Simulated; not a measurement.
## Ga2AsP (R3m), a sublattice moved along a line

These are results of DFT PBEsol, scalar-relativistic, plane waves, PAW, not measurements. Cutoff 420 eV, Γ-centred 12×12×12 k-points, Gaussian smearing of 0.05 eV. No spin polarisation. Energies are free energies at this smearing, counted from the undisturbed cell; pressure is positive in compression.

The starting cell (as given, not relaxed at this level; it stands at -0.4 GPa, and it needn't be the usual structure):

```
CELL_PARAMETERS angstrom
1.96511 1.13456 6.41726
-1.96511 1.13456 6.41726
0.00000 -2.26911 6.41726
ATOMIC_POSITIONS crystal
Ga 0.99756 0.99756 0.99756
Ga 0.50249 0.50249 0.50249
P 0.62502 0.62502 0.62502
As 0.12493 0.12493 0.12493
```

Every Ga atom is moved by x along the Cartesian unit vector (0.000, -0.949, -0.316); the cell and all other atoms stay fixed.

```
  x (Å)  ΔE (meV/cell) force along x on the moved atoms (eV/Å)
-0.1000           84.0                                     1.58
-0.0500           22.2                                     0.86
 0.0000            0.0                                     0.00
 0.0250            6.1                                    -0.49
 0.0750           57.8                                    -1.60
```

Cost: 5 of the runs behind this (PBEsol single point; inputs of 4 atoms) needed 46 s to 5 min of wall time each (median 3.5 min), on one thread of Intel Xeon at 2.5 GHz (Skylake/Cascade Lake) or Intel Xeon at 2.7 GHz. The hosts were shared with other jobs. The program was a development build.
